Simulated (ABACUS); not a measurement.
The system is Mg2Ge.

```
Ge Mg
1.0
    -3.18900    0.00000    3.18900
     0.00000    3.18900    3.18900
    -3.18900    3.18900    0.00000
Ge Mg
1 2
Direct
  0.00000 0.00000 0.00000
  0.25000 0.25000 0.25000
  0.75000 0.75000 0.75000
```

| Item | Value |
| --- | --- |
| Program | ABACUS 3.10.1 |
| Task | relaxation of cell and atoms |
| Functional | RPBE |
| Potentials or basis | PseudoDojo NC SR 0.5 PBE stringent |
| Cutoff | 1687 eV |
| Density cutoff | 6748 eV |
| Basis | plane waves |
| k mesh | 6 × 6 × 6 |
| Occupations | fermi-dirac, width 0.05 eV |
| Spin | no spin polarisation |

At the start: pressure 2.7 GPa; volume 21.62 Å³/atom.

**Question.** How do energy, volume and symmetry change on relaxing?

**Answer.** Over 3 steps the energy falls by 9.1 meV/atom and the volume is 22.74 Å³/atom (+5.2 %); space group Fm-3m (No. 225, to 0.05 Å).

Step by step:
| step | energy change (eV) | largest force (eV/Å) | pressure (GPa) | volume (Å³) |
| --- | --- | --- | --- | --- |
| 1 | 0.0000 | 0.0000 | 2.69 | 64.86 |
| 2 | -0.0271 | 0.0000 | -0.17 | 68.46 |
| 3 | -0.0272 | 0.0000 | 0.01 | 68.22 |

Final structure:
```
Ge Mg
1.0
    -3.24310    0.00000    3.24310
     0.00000    3.24310    3.24310
    -3.24310    3.24310    0.00000
Ge Mg
1 2
Cartesian
  0.0000 0.0000 0.0000
  -1.6215 1.6215 1.6215
  -4.8646 4.8646 4.8646
```

Caveat: the potentials were made for another functional, which shifts forces and pressure.

Time and hardware: the RPBE cell relaxation behind this (3 atoms in its input) took 39 s (wall time) on 4 MPI ranks of AMD EPYC 9R14 (Zen 4). The command was `OMP_NUM_THREADS=1 mpirun -np 4 abacus > log`. The host was shared, so the time is rough.
